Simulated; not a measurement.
**Telling polymorphs of Li₂GeF₆ apart by ⁷³Ge**

The numbers come from a DFT calculation (r2SCAN, plane waves and PAW, scalar-relativistic, 500 eV cutoff). Q(⁷³Ge) = -196.0 mb, I = 9/2. The cells come from the Materials Project (computed, not necessarily observed phases), with the atoms as given. Forces reach 0.2 eV/Å in them. Spin–orbit coupling is left out.

(1) Rank the structures by their largest ⁷³Ge |C_Q|, smallest first.
A.
Li2GeF6
```cif
data_Li2GeF6
_symmetry_space_group_name_H-M 'P321'
_symmetry_Int_Tables_number 150
_cell_length_a 8.3334
_cell_length_b 8.3334
_cell_length_c 4.5355
_cell_angle_alpha 90.000
_cell_angle_beta 90.000
_cell_angle_gamma 120.000
loop_
_atom_site_label
_atom_site_type_symbol
_atom_site_symmetry_multiplicity
_atom_site_Wyckoff_symbol
_atom_site_fract_x
_atom_site_fract_y
_atom_site_fract_z
Li1 Li 3 e 0.7002 0.0000 0.0000
Li2 Li 3 f 0.6345 0.6345 0.5000
Ge7 Ge 2 d 0.6667 0.3333 0.0100
Ge9 Ge 1 b 0.0000 0.0000 0.5000
F10 F 6 g 0.0972 0.2069 0.7233
F13 F 6 g 0.4595 0.2224 0.7858
F19 F 6 g 0.4217 0.5489 0.7649
```
B.
Li2GeF6
Space group P4_2/mnm (No. 136); a = 4.5379, c = 8.7233 Å.

```csv
site,Wyckoff,site symmetry,x,y,z
Li,4e,2.mm,0.0000,0.0000,0.3379
Ge,2a,m.mm,0.0000,0.0000,0.0000
F7,4f,m.2m,0.2176,0.7824,0.5000
F8,8j,..m,0.6917,0.6917,0.6520
```

Results:

(1) A (4.26 MHz), B (6.45 MHz).

Cost: of two timed runs behind this (inputs of 18 to 27 atoms), the shorter took 36 s of wall time and the longer 2.5 min, on one thread of Arm Neoverse V1 or Intel Xeon Platinum 8259CL (Skylake/Cascade Lake). Launch command: `dft run input.yaml --threads 1 --pin off --max-ram 2560MiB --backend cpu --events-out ev --progress --plain --runs-dir out`. The hosts were shared, and the program was a development build.
